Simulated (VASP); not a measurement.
**CeTe2: single point with PBE**

CeTe2:

```
Ce Te
1.0
     4.52000    0.00000    0.00000
     0.00000    4.52000    0.00000
     0.00000    0.00000    9.12000
Ce Te
2 4
Direct
  0.00000 0.50000 0.74000
  0.50000 0.00000 0.26000
  0.00000 0.50000 0.37500
  0.50000 0.00000 0.62500
  0.50000 0.50000 0.00000
  0.00000 0.00000 0.00000
```

```yaml
Program: VASP 6.6.1
Task: single point
Functional: PBE
Potentials_or_basis: VASP PAW PBE potentials, release 64 (Ce, Te)
Cutoff: 520 eV
k_mesh: 6 × 6 × 3
Occupations: gaussian, width 0.015 eV
Spin: collinear spin, ferromagnetic start
Starting_moments: "[1.0, 1.0, 0.0, 0.0, 0.0, 0.0] μB"
```

- Pressure: 0.0 GPa
- Largest force: 0.566 eV/Å
- Band gap on the k mesh: none (metal or under the smearing width)
- Net moment: 1.77 μB per cell
- Site moments: Ce +0.87; Te -0.03, -0.01 μB
- Valence electrons inside the program's atomic spheres: Ce 9.55; Te 3.42, 3.40

Forces on the atoms (eV/Å):
```
Ce   0.000  0.000 -0.566
Ce   0.000  0.000  0.566
Te   0.000  0.000 -0.331
Te   0.000  0.000  0.331
Te   0.000  0.000  0.000
Te   0.000  0.000  0.000
```

Levels at points of the mesh, in eV from the Fermi level:
Spin up:
| k point | band 22 | band 23 | band 24 | band 25 | band 26 | band 27 | band 28 | band 29 |
| --- | --- | --- | --- | --- | --- | --- | --- | --- |
| (0.00, 0.00, 0.00) | -0.43 | -0.11 | -0.06 | -0.06 | 0.16 | 0.16 | 0.16 | 0.20 |
| (0.50, 0.00, 0.00) | -2.16 | -1.88 | -1.88 | -0.03 | -0.03 | 0.08 | 0.08 | 0.23 |
| (0.50, 0.50, 0.00) | -1.70 | -0.06 | -0.06 | 0.02 | 0.02 | 0.20 | 0.20 | 0.27 |
Spin down:
| k point | band 21 | band 22 | band 23 | band 24 | band 25 | band 26 |
| --- | --- | --- | --- | --- | --- | --- |
| (0.00, 0.00, 0.00) | -1.04 | -0.42 | 0.08 | 0.52 | 0.54 | 0.54 |
| (0.50, 0.00, 0.00) | -2.15 | -2.15 | -1.85 | -1.85 | 0.67 | 0.67 |
| (0.50, 0.50, 0.00) | -1.67 | -1.67 | 0.65 | 0.65 | 0.66 | 0.66 |

Wall time 8.2 min on 1 thread of AMD EPYC 7R43 64-Core Processor (Zen 3), with other jobs on the host, peak memory 0.43 GiB.

Caveat: the magnetic or orbital state may not be the lowest; spin-orbit coupling is left out, which moves the levels of the heavy elements; without U or exact exchange the f levels are misplaced, which can close gaps and shift moments and volumes. The state reached can hang on the start; a lower one may exist.
